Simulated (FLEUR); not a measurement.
**MnRh under changes of volume**

One of the cells (14.103 Å³/atom); the others are scaled copies at fixed shape and fractional positions:

```
Rh Mn
1.0
     3.04400    0.00000    0.00000
     0.00000    3.04400    0.00000
     0.00000    0.00000    3.04400
Rh Mn
1 1
Direct
  0.50000 0.50000 0.50000
  0.00000 0.00000 0.00000
```

* Program: FLEUR MaX-R8.1 (later development tree)
* Functional: LDA
* Potentials or basis: all-electron
* Basis: FLAPW
* Kmax: 4.76 1/bohr
* k mesh: 9 × 9 × 9
* Occupations: fermi-dirac, width 0.05 eV
* Spin: collinear spin, ferromagnetic start
* Starting moments: [0.601, 4.0] μB

| volume (Å³/atom) | energy over the lowest point (meV/atom) | moment (μB per cell) |
| --- | --- | --- |
| 13.257 | 0.00 | 3.98 |
| 13.539 | 14.68 | 4.02 |
| 14.103 | 61.86 | 4.07 |
| 14.667 | 129.74 | 4.09 |
| 14.949 | ? | ? |

Question: What does the run at 14.949 Å³/atom give?

Answer: Energy over the lowest point 169.84 meV/atom; moment 4.10 μB per cell.

Worked out: A Birch-Murnaghan fit of order 2 (a polynomial in V^(-2/3)) to the other rows has no minimum within the range. It gives 169.98 meV/atom at 14.949 Å³/atom, against the run's 169.84. A parabola through the other rows of the moment, of slope -0.0245 μB per Å³/atom there, extrapolates to 4.09 μB, against the run's 4.10.

Energies are extrapolated to zero smearing.

Time and hardware: 5 timed runs behind this (LDA equation of state; inputs of 2 atoms) needed 92 s to 1.8 min of wall time each (median 95 s), on one thread of Arm Neoverse V2. Launch command: `inpgen -f crystal.txt -profile fastHighL; fleur_MPI`. The hosts were shared with other jobs, which can slow a run.
